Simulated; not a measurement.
**TiRh: phonons with PBE**

Crystal: TiRh.

```xyz
2
Lattice="3.1152 0.0000 0.0000 0.0000 3.1152 0.0000 0.0000 0.0000 3.1152" Properties=species:S:1:pos:R:3 pbc="T T T"
Rh    0.0000    0.0000    0.0000
Ti    1.5576    1.5576    1.5576
```

The cell comes from a database or a generator and needn't be the stable form of this composition.

```yaml
Program: an electronic-structure code
Task: phonons
Functional: PBE
Potentials_or_basis: built-in PAW
Cutoff: "420 eV (not typed: the program's choice for these potentials)"
k_mesh: 8 × 8 × 8
Occupations: fermi-dirac, width 0.05 eV
Spin: no spin polarisation
q_mesh: 2 × 2 × 2
Path: "[[\"G\", \"X\", \"M\", \"G\", \"R\", \"X\"], [\"M\", \"R\"]]"
Points_for_each_segment_of_the_path: 8
```

```json
{
  "Band gap on the k mesh": "none (metal or under the smearing width)",
  "Highest phonon frequency": "271 cm⁻¹"
}
```

Levels at points of the mesh, in eV from the Fermi level:
| k point | band 13 | band 14 | band 15 | band 16 | band 17 | band 18 |
| --- | --- | --- | --- | --- | --- | --- |
| (0.00, 0.00, 0.00) | -2.31 | -2.31 | 0.78 | 0.78 | 2.41 | 2.41 |
| (0.00, 0.00, -0.50) | -2.59 | -1.66 | -1.10 | 0.28 | 0.28 | 0.53 |
| (0.00, -0.50, -0.50) | -0.81 | -0.04 | 0.71 | 0.71 | 1.17 | 2.31 |
| (-0.50, -0.50, -0.50) | -1.78 | -1.78 | -0.74 | -0.74 | 2.37 | 2.37 |

Phonon frequencies in cm⁻¹ (negative: imaginary):
| q point | frequencies |
| --- | --- |
| (0.000, 0.000, 0.000) | 0 0 0 173 173 173 |
| (0.000, 0.000, -0.500) | 68 68 131 157 157 271 |
| (0.000, -0.500, -0.500) | 40 55 55 155 233 233 |
| (-0.500, -0.500, -0.500) | 84 84 84 235 235 235 |

It took 95 s on 2 threads of Intel(R) Xeon(R) Processor @ 2.50GHz (Skylake/Cascade Lake) (shared host), peak memory 0.59 GiB.

Caveat: the q mesh is small, so phonon branches between its points and thermal values are rough.
